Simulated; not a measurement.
**CrB: one input, then a changed one**

Structure from Materials Project entry mp-260 (possibly hypothetical), not relaxed further.

First run: DFT, LDA, PAW with the program's default frozen-core files, scalar-relativistic.

Command: `dft run input.yaml --threads 1 --pin off --max-ram 4096MiB --backend cpu --events-out ev --progress --plain --runs-dir out` The run took 81 s on 1 thread of Arm Neoverse V1, on a shared host, peak memory 0.57 GiB.

```yaml
crystal:
  lattice:
    - [1.4516971566, -3.8991429, 0.0]
    - [1.4516971566, 3.8991429, 0.0]
    - [0.0, 0.0, 2.90195057]
  atoms:
    - { symbol: Cr, position: [0.85462094, 0.14537906, 0.25] }
    - { symbol: Cr, position: [0.14537906, 0.85462094, 0.75] }
    - { symbol: B, position: [0.56494134, 0.43505866, 0.25] }
    - { symbol: B, position: [0.43505866, 0.56494134, 0.75] }
kpoints:
  mp_grid: { grid: [15, 15, 14] }
  band_path:
    path:
      - [0.0, 0.0, 0.0]
      - [-0.5, 0.5, 0.0]
      - [-0.2846540308, 0.7153459692, 0.0]
      - [0.2846540308, 0.2846540308, 0.0]
      - [0.0, 0.0, 0.0]
      - [0.0, 0.0, 0.5]
      - [0.2846540308, 0.2846540308, 0.5]
      - [-0.2846540308, 0.7153459692, 0.5]
      - [-0.5, 0.5, 0.5]
    npoints: 14
scf:
  occupations: { method: fermi_dirac, width: 0.05 }
hamiltonian:
  xc: lda
  pseudopotentials: { kind: paw }
output:
  forces: true
  stress: true
  eigenvalues: true
  efg: { contact_densities: true }
  populations: true
  bader: true
  dos: { projected: true, de: 0.2, e_range: [-14, 8] }
  write_density: true
  write_potential: true
  elf: true
  volumetric_format: npy
```

Result: converged; pressure -10.52 GPa; largest force 0.053 eV/Å; no gap on the k mesh; 7 SCF iterations.

Spin polarisation is left out, and whether a magnetic state lies lower isn't shown here.

The input is then changed:

```diff
@@ -25,7 +25,8 @@
 scf:
   occupations: { method: fermi_dirac, width: 0.05 }
+  mixing: { algorithm: broyden, beta: 0.9 }
 hamiltonian:
-  xc: lda
-  pseudopotentials: { kind: paw }
+  xc: pbesol
+  pseudopotentials: { kind: paw_fr }
 output:
   forces: true
@@ -34,9 +35,6 @@
   efg: { contact_densities: true }
   populations: true
-  bader: true
-  dos: { projected: true, de: 0.2, e_range: [-14, 8] }
-  write_density: true
-  write_potential: true
-  elf: true
-  volumetric_format: npy
+magnetization:
+  noncollinear: true
+  spin_orbit: true
```

Predict the outcome of the changed run.

It converged; pressure -2.95 GPa; largest force 0.026 eV/Å; no gap on the k mesh; 9 SCF iterations.
